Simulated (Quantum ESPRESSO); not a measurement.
# TiPbO3: dielectric tensor and Born charges under several settings

```
Pb Ti O
1.0
     3.96905    0.00000    0.00000
     0.00000    3.96905    0.00000
     0.00000    0.00000    3.96905
Pb Ti O
1 1 3
Cartesian
  0.0000 0.0000 0.0000
  1.9845 1.9845 1.9845
  0.0000 1.9845 1.9845
  1.9845 1.9845 0.0000
  1.9845 0.0000 1.9845
```

Measurements of this composition are mostly on another form, of space group No. 99.

All runs used Quantum ESPRESSO 7.5; k mesh 6 × 6 × 6, shifted; given cell; spin-orbit coupling, no magnetisation; cutoff 1143 eV; occupations smeared at first, fixed for the response.

```tsv
level	potentials	pressure (GPa)	ε∞ (diagonal)	Born charge of atom 1 (e)
PBE	PseudoDojo 0.4 FR PBE standard	?	?	?
PBEsol	PseudoDojo 0.4 FR PBEsol standard	-6.8	8.91	3.99
```

Question: What stands in the row left open?

Answer: Pressure -0.5 GPa; ε∞ 8.73; Born charge of atom 1 3.97 e.

Caveats: the cell is more than 3 GPa from zero pressure, which shifts response properties (some runs).

Run times: of two timed runs behind this (inputs of 5 atoms), the shorter needed 22 min of wall time and the longer 33 min, on one thread of Arm Neoverse V1 or Arm Neoverse V2. The hosts were shared, so the times are rough.
